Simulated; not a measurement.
# H in SnAu

The calculation used an electronic-structure code, DFT r2SCAN, scalar-relativistic, plane waves, PAW.

Plane waves to 500 eV, a k mesh through Γ of 12×12×6 on the computed 4-atom cell and Gaussian smearing (0.10 eV); no spin polarisation for the host; each changed cell takes a mesh and smearing chosen by its own gap and starts from the host's moments or customary ones, or runs without spin. Cells and atoms are relaxed to the nearest stationary point that keeps the symmetry of their start (forces under 0.02 to 0.04 eV/Å, stress under 0.1 to 0.2 GPa); energies are at zero smearing, without zero-point or thermal terms.

Relaxed host (gap on the mesh 0 eV):

```yaml
crystal:
  lattice:
    - [4.35251, 0.00000, 0.00000]
    - [-2.17625, 3.76938, 0.00000]
    - [0.00000, 0.00000, 5.59940]
  atoms:
    - { symbol: Sn, position: [0.33333, 0.66667, 0.25000] }
    - { symbol: Sn, position: [0.66667, 0.33333, 0.75000] }
    - { symbol: Au, position: [0.00000, 0.00000, 0.00000] }
    - { symbol: Au, position: [0.00000, 0.00000, 0.50000] }
```

Cases: (1) 2 H in a 1×1×1 repeat of the cell, at (0.333 0.667 0.750), (0.667 0.333 0.250) in fractions of that repeat, 2.51 Å from the nearest atom of the relaxed host.

The table gives the energy per H taken from half an H2 molecule (negative: uptake is favourable), the swelling and the final surroundings.

| case | formula | energy per H (eV) | ΔV (%) | principal strains (%) | nearest host atoms of the first H | gap (eV) |
| --- | --- | --- | --- | --- | --- | --- |
| 1 | SnHAu | 1.75 | +8.5 | +8.4 +8.4 -7.6 | 5 (Sn) from 2.59 Å | 0 |

Each ion keeps what symmetry its start has, so a lower place off a symmetric site can be missed, above all for H.

Relaxed structure of case 1:

```
Sn Au H
1.0
     4.71768    0.00000    0.00000
    -2.35884    4.08563    0.00000
     0.00000    0.00000    5.17147
Sn Au H
2 2 2
Cartesian
  0.0000 2.7238 1.2929
  2.3588 1.3619 3.8786
  0.0000 0.0000 0.0000
  0.0000 0.0000 2.5857
  0.0000 2.7238 3.8786
  2.3588 1.3619 1.2929
```

Spin-orbit coupling is left out.

Cost: 2 runs of about 3.2 core-minutes in all, on Arm Neoverse V2 (shared hosts).